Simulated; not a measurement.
Run record: elastic constants by finite strains of NaBi (P4/mmm)

Computed with PBEsol, PAW on the program's default frozen-core files (fitted under PBE), scalar-relativistic; not a measurement.

The cell comes from a PAW relaxation under the same functional.

The structure is one entry of a database and needn't be the stable phase.

Launched as:

```sh
dft run input.yaml --threads 1 --pin off --max-ram 2560MiB --backend cpu --events-out ev --progress --plain --runs-dir out
```

Input file:

```yaml
crystal:
  lattice:
    - [3.36517093566, 0.0, 0.0]
    - [0.0, 3.36517093566, 0.0]
    - [0.0, 0.0, 4.89501734433]
  atoms:
    - { symbol: Na, position: [0.5, 0.5, 0.5] }
    - { symbol: Bi, position: [0.0, 0.0, 0.0] }
kpoints:
  mp_grid: { grid: [12, 12, 10] }
scf:
  occupations: { method: fermi_dirac, width: 0.05 }
hamiltonian:
  xc: pbesol
  pseudopotentials: { kind: paw }
elastic:
  mode: relaxed_ion
  stencil: two_point
  amplitude: 0.005
```

Output:

```
Warning: RAYON_NUM_THREADS=1 ignored (pool sized by the plan → 1); use --threads N
Engine: dft, aarch64-unknown-linux-gnu
Pseudopotentials: kind: paw
Pseudopotential: Na, paw, valence charge 9, recommended cutoff 420 eV (normal), Na.paw
Pseudopotential: Bi, paw, valence charge 15, recommended cutoff 420 eV (normal), Bi.paw
Functional definition: PBEsol
  exchange = pbesol_x
  correlation = pbesol_c
Crystal: 2 atoms, lattice volume = 55.433 Å³
Basis set: ecut = 420 eV, 1073 PW (Γ), exchange–correlation on 48×48×72 points (8 copies of the dense FFT grid, shifted against one another)
Bands: 16, of which v1, the nominal top of the filled ones, is band 12 counted from 1 (11 counted from 0)
Symmetry: 16 space group operations
Space group: P4/mmm (ITA 123), of the structure as read, at distance tolerance 3.8e-5 Å
k-points: 168 of 1440
Non-local potential: Na, projectors of the file, l = 0: 3, l = 1: 2, l = 2: 1
Non-local potential: Bi, projectors of the file, l = 0: 2, l = 1: 2, l = 2: 2, l = 3: 2
PAW form: soft (Blöchl's): semilocal exchange-correlation on the pseudo side does not see the compensation charge
PAW frozen core: Na, regenerated for the run's functional, and the local potential with it (the file was generated under x = pbe(κ = 0.804, μ = 0.2195149727645171), c = pbe(β = 0.06672455060314922))
PAW frozen core: Bi, regenerated for the run's functional, and the local potential with it (the file was generated under x = pbe(κ = 0.804, μ = 0.2195149727645171), c = pbe(β = 0.06672455060314922))
PAW one-centre angular grid: Na, 110 points (default); XC on 64 Gauss nodes
PAW one-centre angular grid: Bi, 590 points (default); XC on 64 Gauss nodes
Initial density: superposition of atomic densities (neutral atoms: chi_scale 0, normalization atom), corrected by the library's trained network
Initial wavefunctions: pseudopotential atomic-orbital guess
Functional: x = pbesol(κ = 0.804, μ = 0.12345679012345678), c = pbesol(β = 0.046)
[... 150 lines left out ...]
  strains applied: 11, 33, 23, 12; error gains: componentwise 1.00 (the most a stress slope's error grows in a printed constant), spectral 1.41 (1 for all six strains in a standard setting)
  C = ∂σ_k/∂η_j (tension-positive GPa; Voigt order 11 22 33 23 13 12):
        82.645     11.423     13.932     -0.000      0.000     -0.000
        11.423     82.645     13.932     -0.000      0.000     -0.000
        13.941     13.941     54.434     -0.000      0.000      0.000
         0.000     -0.000      0.000     11.464      0.000      0.000
         0.000     -0.000     -0.000     -0.000     11.464     -0.000
         0.000     -0.000     -0.000      0.000      0.000     11.159
  reference stress σ⁰ (GPa):     -0.029     -0.029     -0.036     -0.000     -0.000     -0.000
  C* (energy form; C + prestress term) asymmetry max|C*_kj − C*_jk| = 1.750e-3 GPa — a small one proves nothing (zero by symmetry where the batch's group is 432, −43m or m−3m); a large one is finite-difference/SCF noise where ...
  moduli (Voigt/Reuss/Hill, GPa): K = 33.15/32.15/32.65   G = 18.85/14.96/16.90   E = 43.25   ν = 0.279
  mechanically stable: yes (min eigenvalue of sym C = 11.16 GPa)
  strain η (Voigt 11):  stress-route row diagonal C_11 = 82.65 GPa, energy-path curvature d²(F+E_count+ΔE)/dδ²/Ω₀ = 82.63 GPa
         δ    σ_11 (GPa)             F (eV)   n_scf  n_hpsi   n_pw
    -5.000e-3      -0.4596      -13718.5179328       9   99807   1104   relax 0 steps, max|allowed force component| 6.31e-30 eV/Å
     5.000e-3       0.3669      -13718.5180537       9   93909   1112   relax 0 steps, max|allowed force component| 3.19e-29 eV/Å
  strain η (Voigt 33):  stress-route row diagonal C_33 = 54.43 GPa, energy-path curvature d²(F+E_count+ΔE)/dδ²/Ω₀ = 54.43 GPa
         δ    σ_33 (GPa)             F (eV)   n_scf  n_hpsi   n_pw
    -5.000e-3      -0.3105      -13718.5180530      10   58195   1104   relax 0 steps, max|allowed force component| 1.99e-28 eV/Å
     5.000e-3       0.2339      -13718.5181796       8   49859   1108   relax 0 steps, max|allowed force component| 6.41e-29 eV/Å
  strain η (Voigt 23):  stress-route row diagonal C_44 = 11.46 GPa, energy-path curvature d²(F+E_count+ΔE)/dδ²/Ω₀ = 11.47 GPa
         δ    σ_23 (GPa)             F (eV)   n_scf  n_hpsi   n_pw
    -5.000e-3      -0.0573      -13718.5183016       9  144359   1105   relax 0 steps, max|allowed force component| 0.00e0 eV/Å
     5.000e-3       0.0573      -13718.5183016       7  128056   1105   relax 0 steps, max|allowed force component| 0.00e0 eV/Å
  strain η (Voigt 12):  stress-route row diagonal C_66 = 11.16 GPa, energy-path curvature d²(F+E_count+ΔE)/dδ²/Ω₀ = 11.21 GPa
         δ    σ_12 (GPa)             F (eV)   n_scf  n_hpsi   n_pw
    -5.000e-3      -0.0558      -13718.5183022       9   86172   1106   relax 0 steps, max|allowed force component| 2.11e-28 eV/Å
     5.000e-3       0.0558      -13718.5183022       8   75138   1106   relax 0 steps, max|allowed force component| 1.47e-28 eV/Å
```

The calculation finished and met its thresholds.

Elastic moduli:

Elastic constants of a crystal by Kohn-Sham DFT: slopes of the stress over finite engineering strains of the given cell, Voigt indices, Cartesian axes as in the input; Hill averages of a grain aggregate, Debye temperature from the mean sound speed over directions.

| Quantity | Value |
| --- | --- |
| Bulk modulus | 32.65 GPa |
| Shear modulus | 16.9 GPa |
| Young modulus | 43.25 GPa |
| Poisson ratio | 0.2792 |
| Bulk over shear modulus | 1.931 |
| Elastic anisotropy index | 1.329 |
| Least young modulus | 30.44 GPa |
| Largest young modulus | 78.3 GPa |
| Longitudinal sound speed | 2818 m/s |
| Transverse sound speed | 1560 m/s |
| Elastic debye temperature | 166.3 K |
| Linear compressibility (x, y, z) | 8.558, 8.558, 13.99 1/TPa |

**Strained cells**

Stress of each strained cell less that at rest, tension positive.

| strain component | strain | stress xx (GPa) | stress yy (GPa) | stress zz (GPa) | stress yz (GPa) | stress xz (GPa) | stress xy (GPa) | relaxation steps |
| --- | --- | --- | --- | --- | --- | --- | --- | --- |
| xx | -0.005 | -0.4307 | -0.0566 | -0.067 | 0 | 0 | 0 | 0 |
| xx | 0.005 | 0.3958 | 0.0576 | 0.0724 | 0 | 0 | 0 | 0 |
| zz | -0.005 | -0.0725 | -0.0725 | -0.2743 | 0 | 0 | 0 | 0 |
| zz | 0.005 | 0.0669 | 0.0669 | 0.2701 | 0 | 0 | 0 | 0 |
| yz | -0.005 | -0.0007 | -0.0001 | -0.001 | -0.0573 | 0 | 0 | 0 |
| yz | 0.005 | -0.0007 | -0.0001 | -0.001 | 0.0573 | 0 | 0 | 0 |
| xy | -0.005 | -0.0005 | -0.0005 | -0.0005 | 0 | 0 | -0.0558 | 0 |
| xy | 0.005 | -0.0005 | -0.0005 | -0.0005 | 0 | 0 | 0.0558 | 0 |

### Elastic constants

```json
{
  "Pressure at rest": "0.031 GPa",
  "Least elastic eigenvalue": "11.16 GPa",
  "Elastically stable": "yes"
}
```

```tsv
index	elastic (GPa)
11	82.65
12	11.42
13	13.94
33	54.43
44	11.46
66	11.16
```

Keep in mind: frozen-core PAW files fitted under PBE, their cores solved anew for the functional of the run; responses of metals move with mesh and smearing; no spin-orbit coupling on heavy atoms; the softest shear constant rests on one k mesh, and a soft shear can herald a distortion on cooling; elastic stability says nothing of phonons or of other phases.

Time and hardware: 93 s on 1 thread of Arm Neoverse V2 (shared host), peak memory 0.6 GiB.
